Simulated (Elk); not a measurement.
Files that Elk wrote for Dy, in atomic units. The calculation used Elk 11.2.3 with local patches, DFT, PBE, all-electron APW+lo, Dirac cores, scalar-relativistic bands.

```xyz
2
Lattice="3.5903 0.0000 0.0000 -1.7951 3.1093 0.0000 0.0000 0.0000 5.6475" Properties=species:S:1:pos:R:3 pbc="T T T"
Dy    0.0000    2.0729    1.4119
Dy    1.7951    1.0364    4.2356
```

The cell comes from COD entry 9008495, which wasn't checked; take it as a given geometry.

The runs use a Γ-centred 9×9×5 k mesh, Fermi–Dirac smearing of 0.0544 eV, R·Kmax = 8 on the mean sphere radius, lmax = 10, spin-polarised from start moments Dy1 up, Dy2 up, ending with a cell moment of 9.75 μB; no run of a second program bears this one out, and levels, gaps and moments can depend on Elk's basis and start.

Semilocal functionals without a Hubbard term describe localised f shells poorly; where the shell is localised, the real material differs.

LSJ.OUT

```
Expectation values are computed only over the muffin-tin
Species : 1 (Dy)
 atom : 1
  L :  -0.4260261042E-18  0.6792694288E-18 -0.2371692252E-19
  S :    0.000000000       0.000000000       2.345695912    
  J :  -0.4260261042E-18  0.6792694288E-18   2.345695912    
 atom : 2
  L :  -0.4260261042E-18  0.6792694288E-18 -0.3070494434E-19
  S :    0.000000000       0.000000000       2.345695912    
  J :  -0.4260261042E-18  0.6792694288E-18   2.345695912
```

EVALCORE.OUT

```
Species :    1 (Dy), atom :    1
 n =  1, l =  0, k =  1 :   -1969.600297    
 n =  2, l =  0, k =  1 :   -327.5821980    
 n =  2, l =  1, k =  1 :   -311.5048347    
 n =  2, l =  1, k =  2 :   -282.0961617    
 n =  3, l =  0, k =  1 :   -72.72094951    
 n =  3, l =  1, k =  1 :   -65.71478490    
 n =  3, l =  1, k =  2 :   -59.60747372    
 n =  3, l =  2, k =  2 :   -47.57866991    
 n =  3, l =  2, k =  3 :   -46.24535059    
 n =  4, l =  0, k =  1 :   -14.16776806    
 n =  4, l =  1, k =  1 :   -11.40380037    
 n =  4, l =  1, k =  2 :   -10.03599542    
 n =  4, l =  2, k =  2 :   -5.486668498    
 n =  4, l =  2, k =  3 :   -5.238428171    
Species :    1 (Dy), atom :    2
 n =  1, l =  0, k =  1 :   -1969.600297    
 n =  2, l =  0, k =  1 :   -327.5821980    
 n =  2, l =  1, k =  1 :   -311.5048347    
 n =  2, l =  1, k =  2 :   -282.0961617    
 n =  3, l =  0, k =  1 :   -72.72094951    
 n =  3, l =  1, k =  1 :   -65.71478490    
 n =  3, l =  1, k =  2 :   -59.60747372    
 n =  3, l =  2, k =  2 :   -47.57866991    
 n =  3, l =  2, k =  3 :   -46.24535059    
 n =  4, l =  0, k =  1 :   -14.16776806    
 n =  4, l =  1, k =  1 :   -11.40380037    
 n =  4, l =  1, k =  2 :   -10.03599542    
 n =  4, l =  2, k =  2 :   -5.486668498    
 n =  4, l =  2, k =  3 :   -5.238428171
```

LINENGY.OUT

```
Species : 1 (Dy), atom : 1
 APW functions :
  l = 0, energy derivative = 0 :   0.1500000000    
  l = 1, energy derivative = 0 :   0.1500000000    
  l = 2, energy derivative = 0 :   0.1500000000    
  l = 3, energy derivative = 0 :   0.1500000000    
  l = 4, energy derivative = 0 :   0.1500000000    
  l = 5, energy derivative = 0 :   0.1500000000    
  l = 6, energy derivative = 0 :   0.1500000000    
  l = 7, energy derivative = 0 :   0.1500000000    
  l = 8, energy derivative = 0 :   0.1500000000    
  l = 9, energy derivative = 0 :   0.1500000000    
  l = 10, energy derivative = 0 :   0.1500000000    
 local-orbital functions :
  l.o. = 1, l = 0, energy derivative = 0 :   0.1500000000    
  l.o. = 1, l = 0, energy derivative = 1 :   0.1500000000    
  l.o. = 2, l = 1, energy derivative = 0 :   0.1500000000    
  l.o. = 2, l = 1, energy derivative = 1 :   0.1500000000    
  l.o. = 3, l = 2, energy derivative = 0 :   0.1500000000    
  l.o. = 3, l = 2, energy derivative = 1 :   0.1500000000    
  l.o. = 4, l = 3, energy derivative = 0 :   0.1500000000    
  l.o. = 4, l = 3, energy derivative = 1 :   0.1500000000    
  l.o. = 5, l = 3, energy derivative = 0 :   0.1500000000    
  l.o. = 5, l = 3, energy derivative = 0 :   0.1857450448    
  l.o. = 6, l = 0, energy derivative = 0 :   0.1500000000    
  l.o. = 6, l = 0, energy derivative = 0 :   -1.448882310    
  l.o. = 7, l = 1, energy derivative = 0 :   0.1500000000    
  l.o. = 7, l = 1, energy derivative = 0 :  -0.5618128018    
  l.o. = 8, l = 3, energy derivative = 0 :   0.1500000000    
  l.o. = 8, l = 3, energy derivative = 1 :   0.1500000000    
  l.o. = 8, l = 3, energy derivative = 2 :   0.1500000000    
Species : 1 (Dy), atom : 2
 APW functions :
  l = 0, energy derivative = 0 :   0.1500000000    
  l = 1, energy derivative = 0 :   0.1500000000    
  l = 2, energy derivative = 0 :   0.1500000000    
  l = 3, energy derivative = 0 :   0.1500000000    
  l = 4, energy derivative = 0 :   0.1500000000    
  l = 5, energy derivative = 0 :   0.1500000000    
  l = 6, energy derivative = 0 :   0.1500000000    
  l = 7, energy derivative = 0 :   0.1500000000    
  l = 8, energy derivative = 0 :   0.1500000000    
  l = 9, energy derivative = 0 :   0.1500000000    
  l = 10, energy derivative = 0 :   0.1500000000    
 local-orbital functions :
  l.o. = 1, l = 0, energy derivative = 0 :   0.1500000000    
  l.o. = 1, l = 0, energy derivative = 1 :   0.1500000000    
  l.o. = 2, l = 1, energy derivative = 0 :   0.1500000000    
  l.o. = 2, l = 1, energy derivative = 1 :   0.1500000000    
  l.o. = 3, l = 2, energy derivative = 0 :   0.1500000000    
  l.o. = 3, l = 2, energy derivative = 1 :   0.1500000000    
  l.o. = 4, l = 3, energy derivative = 0 :   0.1500000000    
  l.o. = 4, l = 3, energy derivative = 1 :   0.1500000000    
  l.o. = 5, l = 3, energy derivative = 0 :   0.1500000000    
  l.o. = 5, l = 3, energy derivative = 0 :   0.1857450448    
  l.o. = 6, l = 0, energy derivative = 0 :   0.1500000000    
  l.o. = 6, l = 0, energy derivative = 0 :   -1.448882310    
  l.o. = 7, l = 1, energy derivative = 0 :   0.1500000000    
  l.o. = 7, l = 1, energy derivative = 0 :  -0.5618128018    
  l.o. = 8, l = 3, energy derivative = 0 :   0.1500000000    
  l.o. = 8, l = 3, energy derivative = 1 :   0.1500000000    
  l.o. = 8, l = 3, energy derivative = 2 :   0.1500000000
```

Question: The reference level, the Fermi level, lies at 0.23696 Ha. How far below it, in eV, is the 4p3/2 level of the first atom?

Answer: 279.54 eV.

Run time: the Elk run behind this (2 atoms in its input) took 3.2 min of wall time on one thread (processor not recorded).
